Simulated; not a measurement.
The system is CsI.

```
Cs I
1.0
     4.56670    0.00000    0.00000
     0.00000    4.56670    0.00000
     0.00000    0.00000    4.56670
Cs I
1 1
Direct
  0.00000 0.00000 0.00000
  0.50000 0.50000 0.50000
```

```yaml
Program: an electronic-structure code
Task: relaxation of cell and atoms
Functional: BLYP
Dispersion: D4
Potentials_or_basis: all-electron LAPW, scalar-relativistic
Basis_error_allowed: 0.001 eV/atom
k_mesh: 6 × 6 × 6
Occupations: fermi-dirac, width 0.05 eV
Spin: no spin polarisation
```

At the start: volume 47.62 Å³/atom.

**Question.** Where does the relaxation end?

**Answer.** Over 4 steps the energy falls by 5.6 meV/atom and the volume is 50.16 Å³/atom (+5.3 %); space group Pm-3m (No. 221, to 0.05 Å).

The path:
```
step  energy change (eV)  largest force (eV/Å)  volume (Å³)
   1              0.0000                0.0000        95.24
   2             -0.0067                0.0000        97.14
   3             -0.0112                0.0000       100.32
   4             -0.0112                0.0000       100.32
```

Final structure:
```cif
data_structure
_symmetry_space_group_name_H-M 'P 1'
_symmetry_Int_Tables_number 1
_cell_length_a 4.6465
_cell_length_b 4.6465
_cell_length_c 4.6465
_cell_angle_alpha 90.000
_cell_angle_beta 90.000
_cell_angle_gamma 90.000
_cell_volume 100.32
loop_
_atom_site_label
_atom_site_type_symbol
_atom_site_fract_x
_atom_site_fract_y
_atom_site_fract_z
_atom_site_occupancy
Cs1 Cs 0.00000 0.00000 0.00000 1
I1 I 0.50000 0.50000 0.50000 1
```

Cost: the BLYP+D4 cell relaxation behind this (2 atoms in its input) took 4.9 s (wall time) on one thread of AMD EPYC 9R45 (Zen 5), with a peak memory of 0.32 GiB. Launch command: `dft run input.yaml --threads 1 --pin off --max-ram 3072MiB --backend cpu --events-out ev --progress --plain --runs-dir out`. The host was shared, and the program was a development build.
